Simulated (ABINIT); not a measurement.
# Nb2O5 (C2) in ABINIT: band structure with LDA

Aim: the band structure of Nb2O5 with LDA.

Everything below comes from runs of ABINIT 10.8.3 (patched build). Logs are shortened: lines on timing, memory, paths and dates and some standing lists are left out, and cuts for length are marked. The log counts tension as positive stress, the text compression.

### Step 1. The crystal as given

The structure is monoclinic, space group C2 (No. 5). Conventional cell: a = 6.182 Å, b = 5.253 Å, c = 5.845 Å, α = 90.00°, β = 118.62°, γ = 90.00°. Around Nb (site symmetry 1) lie 5 O at 1.90 to 2.17 Å. O (site symmetry 1) has 2 Nb at 1.94 to 2.07 Å as nearest neighbours. O (site symmetry 1) has 2 Nb at 1.90 to 2.04 Å as nearest neighbours. O (site symmetry 2) is surrounded by 4 Nb at 2.17 to 2.41 Å and 2 O at 2.36 Å.

The cell comes from a database or a generator and needn't be the stable form of this composition.

### Step 2. Band structure, LDA

File run.abi:

```
# Datasets: ground state, then fixed potential
ndtset 2

# Pseudopotentials
pp_dirpath "./"
pseudos "Nb.LDA_PW-JTH.xml, O.LDA_PW-JTH.xml"

# Structure
acell 3*1.0
rprim
     5.8413362033    -4.9629990595     0.0000000000
     5.8413362033     4.9629990595     0.0000000000
    -5.2915336154     0.0000000000     9.6956990858
ntypat 2
znucl 41 8
natom 7
typat 1 1 2 2 2 2 2
xred
     0.1503020000     0.2290920000     0.2950590000
     0.7709080000     0.8496980000     0.7049410000
     0.3626840000     0.7910660000     0.3537340000
     0.7621140000     0.8840800000     0.0360490000
     0.1159200000     0.2378860000     0.9639510000
     0.2089340000     0.6373160000     0.6462660000
     0.7171400000     0.2828600000     0.5000000000
chkprim 0
chksymtnons 0
tolsym 1.0e-6

# Plane-wave basis
ecut 23.0
pawecutdg 45.0

# Exchange and correlation
ixc 7

# Bands and occupations
occopt 3
tsmear 0.00183747

# SCF cycle
nstep 100

# Output
iomode 3
prtwf 0
prteig 0
prtebands 0
enunit 1
prtden1 1

# Dataset 1
kptopt1 1
ngkpt1 7 7 5
nshiftk1 1
shiftk1 0.0 0.0 0.0
nband1 34
tolvrs1 1.0e-9

# Dataset 2: bands along X-G-Y
iscf2 -2
getden2 1
nband2 40
nbdbuf2 4
tolwfr2 1.0e-11
kptopt2 -2
ndivsm2 8
prteig2 1
kptbounds2
     0.0000000000    -0.5000000000     0.5000000000
     0.0000000000     0.0000000000     0.0000000000
    -0.5000000000     0.0000000000     0.0000000000
```

Potentials or basis: JTH PAW LDA v2.0.

On the command line:

```
$ abinit run.abi > log 2>&1
```

run.abo:

```text
.Version 10.8.3 of ABINIT
 DATASET    1 : space group C2 (#  5); Bravais mC (1-face-center monocl.)
================================================================================
 Values of the parameters that define the memory need for DATASET  1.
     intxc =       0    ionmov =       0      iscf =      17    lmnmax =      18
     lnmax =       6     mgfft =      48  mpssoang =       3    mqgrid =    3001
     natom =       7  nloc_mem =       2    nspden =       1   nspinor =       1
    nsppol =       1      nsym =       2    n1xccc =       1    ntypat =       2
    occopt =       3   xclevel =       1
       mpw =        2974          nfft =       62208          nkpt =          72
 PAW method is used; the additional fine FFT grid is defined by:
   mgfftf=        72    nfftf =    165888
================================================================================
================================================================================

 DATASET    2 : space group C2 (#  5); Bravais mC (1-face-center monocl.)
================================================================================
 Values of the parameters that define the memory need for DATASET  2.
     intxc =       0    ionmov =       0      iscf =      -2    lmnmax =      18
     lnmax =       6     mgfft =      48  mpssoang =       3    mqgrid =    3001
     natom =       7  nloc_mem =       2    nspden =       1   nspinor =       1
    nsppol =       1      nsym =       2    n1xccc =       1    ntypat =       2
    occopt =       3   xclevel =       1
       mpw =        2970          nfft =       62208          nkpt =          17
 PAW method is used; the additional fine FFT grid is defined by:
   mgfftf=        72    nfftf =    165888
================================================================================
================================================================================

--------------------------------------------------------------------------------
------------- Echo of variables that govern the present computation ------------
--------------------------------------------------------------------------------
 -outvars: echo values of preprocessed input variables --------
            acell      1.0000000000E+00  1.0000000000E+00  1.0000000000E+00 Bohr
              amu      9.29063800E+01  1.59994000E+01
          chkprim           0
      chksymtnons           0
[... 648 lines left out ...]
 Eigenvalues (   eV  ) for nkpt=  17  k points:
 kpt#   1, nband= 40, wtk=  1.00000, kpt=  0.0000 -0.5000  0.5000 (reduced coord)
 -49.01419  -48.98046  -25.49445  -25.32814  -25.16948  -25.09438  -25.06040  -24.93700
 -11.33440  -10.58592  -10.03762   -9.96133   -9.91486    0.45190    0.91966    1.49833
   1.67668    2.28885    2.37397    2.90443    3.15817    3.84992    4.27128    4.58366
   4.74537    4.94157    5.20367    5.66296    8.80100    9.30587    9.58014   10.04253
  10.39509   10.81892   11.21074   11.80886   12.09052   12.92248   15.70832   16.16653
 kpt#   2, nband= 40, wtk=  1.00000, kpt=  0.0000 -0.4375  0.4375 (reduced coord)
 -49.01469  -48.98007  -25.49566  -25.32511  -25.16894  -25.09479  -25.05918  -24.93651
 -11.36961  -10.56707  -10.03715   -9.95539   -9.91690    0.47015    0.90852    1.41031
   1.75837    2.26572    2.38957    2.94223    3.15934    3.82594    4.25046    4.55777
   4.77406    4.93318    5.23319    5.66989    8.79733    9.33807    9.58253   10.03086
  10.32839   10.87771   11.20137   11.83473   12.08620   12.93451   15.32067   16.51433
 kpt#   3, nband= 40, wtk=  1.00000, kpt=  0.0000 -0.3750  0.3750 (reduced coord)
 -49.01606  -48.97900  -25.49903  -25.31694  -25.16688  -25.09567  -25.05592  -24.93521
 -11.46145  -10.52118  -10.03398   -9.95213   -9.91157    0.51871    0.87972    1.29616
   1.83513    2.23744    2.42878    3.03417    3.16392    3.78001    4.16791    4.54836
   4.76402    4.95802    5.27888    5.70665    8.79977    9.40336    9.58106   10.00421
[... 71 lines left out ...]
   4.73862    5.27120    5.39931    5.67307    8.22618    9.18205    9.56730   10.13950
  10.42252   10.93447   11.27393   11.80269   12.30052   12.71584   14.75203   17.12275
 kpt#  16, nband= 40, wtk=  1.00000, kpt= -0.4375  0.0000  0.0000 (reduced coord)
 -49.00851  -48.98631  -25.45643  -25.27108  -25.20648  -25.12914  -25.02116  -25.00085
 -11.16467  -10.77358  -10.11274   -9.99549   -9.82949    0.53218    1.11163    1.62104
   1.89992    2.25273    2.47840    2.87097    3.21654    3.41128    3.80061    4.40787
   4.67925    5.37272    5.45993    5.63783    8.11912    9.14454    9.57404   10.13954
  10.59163   10.92247   11.09998   11.81041   12.32932   12.68128   15.20072   16.70610
 kpt#  17, nband= 40, wtk=  1.00000, kpt= -0.5000  0.0000  0.0000 (reduced coord)
 -49.00740  -48.98732  -25.45378  -25.26614  -25.21406  -25.13194  -25.01487  -25.00824
 -11.06597  -10.85573  -10.11858   -9.99260   -9.83264    0.50979    1.21583    1.56204
   1.89352    2.24244    2.50804    2.88339    3.20071    3.39955    3.77936    4.37490
   4.65844    5.40834    5.50125    5.61322    8.07927    9.13072    9.58658   10.13323
  10.72271   10.85849   11.02487   11.81640   12.34333   12.66180   15.44999   16.46828

== END DATASET(S) ==============================================================
================================================================================

 -outvars: echo values of variables after computation  --------
            acell      1.0000000000E+00  1.0000000000E+00  1.0000000000E+00 Bohr
           etotal1    -1.9639908211E+02
            fcart1    -6.1510040078E-05 -9.6782185444E-03 -7.3588809284E-03
                       6.1510040078E-05 -9.6782185444E-03  7.3588809284E-03
                       4.9433115498E-03  8.3286774678E-03  8.7916209642E-03
                       2.0684649146E-02 -2.0690056291E-03 -8.3954737822E-03
                      -2.0684649146E-02 -2.0690056291E-03  8.3954737822E-03
                      -4.9433115498E-03  8.3286774678E-03 -8.7916209642E-03
                       3.4561732588E-19  6.8370934113E-03  3.6723417460E-20
            rprim      5.8413362033E+00 -4.9629990595E+00  0.0000000000E+00
                       5.8413362033E+00  4.9629990595E+00  0.0000000000E+00
                      -5.2915336154E+00  0.0000000000E+00  9.6956990858E+00
           strten1     5.8069655991E-04  4.9844201664E-04  6.8401411332E-04
                       0.0000000000E+00  4.8493671302E-05  0.0000000000E+00
           xangst      3.4653343758E-01  2.0692664960E-01  1.5138718978E+00
                       3.0355115602E+00  2.0692664960E-01  3.6168710987E+00
                       2.5758474871E+00  1.1250622161E+00  1.8149182431E+00
                       4.9876106306E+00  3.2032003738E-01  1.8495815428E-01
                      -1.6055656329E+00  3.2032003738E-01  4.9457848422E+00
                       8.0619751067E-01  1.1250622161E+00  3.3158247534E+00
                       1.6910224989E+00 -1.1405521689E+00  2.5653714982E+00
             xred      1.5030200000E-01  2.2909200000E-01  2.9505900000E-01
                       7.7090800000E-01  8.4969800000E-01  7.0494100000E-01
                       3.6268400000E-01  7.9106600000E-01  3.5373400000E-01
                       7.6211400000E-01  8.8408000000E-01  3.6049000000E-02
                       1.1592000000E-01  2.3788600000E-01  9.6395100000E-01
                       2.0893400000E-01  6.3731600000E-01  6.4626600000E-01
                       7.1714000000E-01  2.8286000000E-01  5.0000000000E-01
 Calculation completed.
```

It took 8 min on 1 thread of Arm Neoverse V1, shared host; peak memory 0.28 GiB.

Results:

```
Free energy             : -5344.2913 eV
Pressure                : -17.3 GPa
Largest force           : 1.153 eV/Å
Band gap on the k mesh  : 1.86 eV, indirect (least direct gap 2.35 eV)
Band gap along the path : 1.81 eV, indirect (least direct gap 2.47 eV)
```

Forces in eV/Å, atoms in the order of the input:
```
Nb  -0.003 -0.498 -0.378
Nb   0.003 -0.498  0.378
O    0.254  0.428  0.452
O    1.064 -0.106 -0.432
O   -1.064 -0.106  0.432
O   -0.254  0.428 -0.452
O    0.000  0.352  0.000
```

Levels at the corners of the path, in eV from the valence-band top:
| point | band 24 | band 25 | band 26 | band 27 | band 28 | band 29 | band 30 | band 31 | band 32 | band 33 |
| --- | --- | --- | --- | --- | --- | --- | --- | --- | --- | --- |
| X | -1.69 | -1.53 | -1.33 | -1.07 | -0.61 | 2.53 | 3.04 | 3.31 | 3.77 | 4.12 |
| Γ | -1.95 | -1.67 | -1.40 | -1.01 | 0.00 | 2.88 | 3.04 | 3.32 | 3.75 | 3.98 |
| Y | -1.90 | -1.61 | -0.86 | -0.77 | -0.66 | 1.81 | 2.86 | 3.32 | 3.86 | 4.45 |

Caveat: forces of over 1 eV/Å show positions far from the minimum, so gaps and moduli don't describe the material at rest; the atomic spheres overlap.
